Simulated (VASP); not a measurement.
A run of VASP 6.6.1 is set up as follows.

The input INCAR:

```
SYSTEM = TaW
PREC     = Accurate       ! precision mode
ENCUT    = 520            ! plane-wave cutoff, eV
EDIFF    = 1E-6           ! SCF threshold, eV
ISMEAR   = -1             ! smearing method
SIGMA    = 0.05           ! smearing width, eV
LREAL    = .False.        ! projectors in reciprocal space
LASPH    = .True.         ! aspherical terms in the spheres
NELM     = 80             ! most SCF steps
ALGO     = Normal         ! electronic algorithm
ISIF     = 2              ! what is computed and relaxed
LWAVE    = .False.        ! write WAVECAR
LCHARG   = .False.        ! write CHGCAR
LDIPOL   = .True.       
IDIPOL   = 3            
DIPOL    = 0.5 0.5 0.500
GGA      = PE             ! functional
IBRION   = 2              ! ionic algorithm
NSW      = 40             ! ionic steps
EDIFFG   = -0.01          ! ionic threshold
```

The input KPOINTS:

```
regular mesh
0
Gamma
  7 7 1
  0 0 0
```

POSCAR

```
TaW
1.0
    2.8156310853      0.0000000000      0.0000000000
   -0.9649541523      2.6451166123      0.0000000000
    0.0000000000      0.0000000000     26.3034960250
W Ta
3 3
Selective dynamics
Direct
    0.5000000000      0.5000000000      0.2851332003  F F F
    0.5000000000      0.5000000000      0.4570266401  F F F
    0.5000000000      0.5000000000      0.6289200798  T T T
    0.0000000000      0.0000000000      0.3710799202  F F F
    0.0000000000      0.0000000000      0.5429733599  T T T
    0.0000000000      0.0000000000      0.7148667997  T T T
```

Potentials or basis: VASP PAW PBE potentials, release 64 (W_sv, Ta_pv).

Command:

```sh
$ cat potpaw_PBE.64/W_sv/POTCAR potpaw_PBE.64/Ta_pv/POTCAR > POTCAR
$ mpirun -np 1 vasp_std > vasp.out
```

Task: Estimate the band gap on the k mesh.

Result: None (metal or under the smearing width).

Task: Estimate the energy gained by relaxing.

Result: 1.6 meV/atom.

Step by step:
| step | energy change (eV) | largest force (eV/Å) | pressure (GPa) |
| --- | --- | --- | --- |
| 1 | 0.0000 | 0.5075 | -1.99 |
| 2 | -0.0074 | 0.5078 | -1.88 |
| 3 | -0.0074 | 0.5086 | -1.88 |
| 4 | -0.0080 | 0.5041 | -1.88 |
| 5 | -0.0082 | 0.4984 | -1.88 |
| 6 | -0.0085 | 0.4989 | -1.92 |
| 7 | -0.0091 | 0.4982 | -2.05 |
| 8 | -0.0091 | 0.4969 | -2.30 |
| 9 | -0.0093 | 0.4979 | -2.17 |
| 10 | -0.0093 | 0.4983 | -2.17 |
| 11 | -0.0094 | 0.4976 | -2.17 |

The run has no spin-orbit coupling, so splittings on Ta, W are missing.

Timing: the PBE relaxation behind this (6 atoms in its input) took 14 min of wall time on one MPI rank of Intel Xeon Platinum 8559C (Emerald Rapids). The host was shared, so the time is rough.
